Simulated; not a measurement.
EuN, DFT, PBE, PAW with the program's default frozen-core files, scalar-relativistic, run on 1 thread of Arm Neoverse V1 on a shared host.

The cell is COD entry 9008631, as deposited and not checked against the literature; nothing was relaxed. The listed cell was then made from it by scaling, straining or moving an atom.

Command: `dft run input.yaml --threads 1 --pin off --max-ram 3072MiB --backend cpu --events-out ev --progress --plain --runs-dir out`

```yaml
crystal:
  lattice:
    - [0.0, 2.507, 2.507]
    - [2.507, 0.0, 2.507]
    - [2.507, 2.507, 0.0]
  atoms:
    - { symbol: Eu, position: [0.0, 0.0, 0.0], spin: 7.0 }
    - { symbol: "N", position: [0.5092118069, 0.5092118069, 0.5092118069] }
magnetization:
  spin_polarized: true
kpoints:
  mp_grid: { grid: [11, 11, 11] }
scf:
  occupations: { method: fermi_dirac, width: 0.03 }
hamiltonian:
  xc: pbe
  pseudopotentials: { kind: paw }
output:
  forces: true
  stress: true
  eigenvalues: true
  efg: { contact_densities: true }
  write_density: true
  write_potential: true
  elf: true
  volumetric_format: npy
```

How large is the problem that the program sets up?

146 irreducible k-points, 609 plane waves at Γ, 19 bands.

Estimate the wall time.

37 s of wall time for 13 SCF iterations. Times on shared machines scatter by tens of per cent.

And the same cell and mesh by full-potential LAPW, asked for forces, stress, eigenvalues, on the same hardware?

3.8 min.

And the same cell and mesh by crystal-made all-electron datasets, asked for forces, stress, eigenvalues, efg, on the same hardware?

110 s.
